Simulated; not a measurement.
A run of the program is set up as follows.

input.yaml

```yaml
crystal:
  lattice:
    - [3.9924001523, 0.0, 0.0]
    - [-1.9962000762, 3.457519954, 0.0]
    - [0.0, 0.0, 7.03236271]
  atoms:
    - { symbol: Hf, position: [0.0, 0.0, 0.0] }
    - { symbol: Te, position: [0.6666666667, 0.3333333333, 0.75269935] }
    - { symbol: Te, position: [0.3333333333, 0.6666666667, 0.24730065] }
hamiltonian:
  xc: pbesol
  pseudopotentials: { kind: paw }
  dispersion: d4
kpoints:
  mp_grid: { grid: [8, 8, 4] }
scf:
  occupations: { method: fermi_dirac, width: 0.05 }
output:
  forces: true
  stress: true
relax:
  f_tol: 0.01
  max_steps: 40
  cell: { stress_tol: 0.05 }
```

Potentials or basis: built-in PAW.

Command:

```console
$ dft run input.yaml --threads 2 --pin off --max-ram 5632MiB --backend cpu --events-out ev --progress --plain --runs-dir out
```

(1) What does it give for the space group after relaxing (to 0.05 Å)?

(2) What does it give for the relaxed cell?

(3) What does it give for the relaxed volume?

Answers

(1) P-3m1 (No. 164).

(2) a = 3.838 Å, b = 3.838 Å, c = 6.471 Å, α = 90.00°, β = 90.00°, γ = 120.00°.

(3) 27.51 Å³/atom.

Caveat: the PAW data sets come from PBE, with cores solved anew for the run's functional, which leaves a small shift of forces and pressure.

The PBEsol+D4 cell relaxation behind this (3 atoms in its input) needed 71 s on 2 threads of Intel Xeon at 2.5 GHz (Skylake/Cascade Lake), with a peak memory of 0.48 GiB. The host was shared, and the program was a development build.
